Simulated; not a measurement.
Structure: a 6-atom cell of YOBr (P4/nmm) from a materials database, at its r2SCAN+rVV10 minimum. The symmetry is P4/nmm (No. 129, tetragonal); a = 3.833 Å, c = 8.206 Å in the conventional setting, 20.09 Å³ an atom. Y is surrounded by 4 O at 2.22 Å and 4 Br at 3.16 Å; Br is surrounded by 4 Y at 3.16 Å; O is surrounded by 4 Y at 2.22 Å.

```
Y Br O
1.0
     3.83307    0.00000    0.00000
     0.00000    3.83307    0.00000
     0.00000    0.00000    8.20579
Y Br O
2 2 2
Direct
  0.00000 0.50000 0.13719
  0.50000 0.00000 0.86281
  0.00000 0.50000 0.66455
  0.50000 0.00000 0.33545
  0.00000 0.00000 0.00000
  0.50000 0.50000 0.00000
```

3 runs of the program on this cell differ in the functional (and in the settings that go with it). Levels are in eV from each run's valence top; v1 is the last filled band, c1 the first empty one.

Run A, mean stress -4.1 GPa (compression positive):
```tsv
point	v4	v3	v2	v1	c1	c2
Γ	-0.98	-0.12	-0.12	0.00	4.15	4.32
X	-0.94	-0.94	-0.58	-0.58	5.06	5.06
M	-1.03	-1.03	-0.95	-0.95	4.57	4.57
```

Run B, mean stress +1.1 GPa (compression positive):
```tsv
point	v4	v3	v2	v1	c1	c2
Γ	-1.02	-0.12	-0.12	0.00	4.96	5.34
X	-0.93	-0.93	-0.62	-0.62	5.85	5.85
M	-0.96	-0.96	-0.95	-0.95	5.30	5.30
```

Run C, mean stress +2.4 GPa (compression positive):
```tsv
point	v4	v3	v2	v1	c1	c2
Γ	-0.99	-0.11	-0.11	0.00	4.39	4.63
X	-0.92	-0.92	-0.59	-0.59	5.23	5.23
M	-0.96	-0.96	-0.93	-0.93	4.77	4.77
```

**Question.** Match the runs to LDA, PBE, r2SCAN.

**Answer.** A is LDA, B is r2SCAN, C is PBE. In order of the gap: LDA 4.15, PBE 4.39, r2SCAN 4.96 eV.

Calculated for a static, non-magnetic cell.

Spin-orbit coupling is left out.

Timing: 5 timed runs behind this (inputs of 6 atoms) took 2.5 to 22 s of wall time each (median 5.5 s), on 4 threads of Arm Neoverse V1. Among them: LDA single point, 2.5 s; PBE band structure, 4.3 s; r2SCAN single point, 5.5 s; r2SCAN+rVV10 relaxation, 22 s. Launch command: `dft run input.yaml --threads 4 --pin off --max-ram 5529MiB --backend cpu --events-out ev --progress --plain --runs-dir out`. The times give a sense of scale, and aren't a controlled comparison. The hosts were shared with other jobs. The program was a development build.
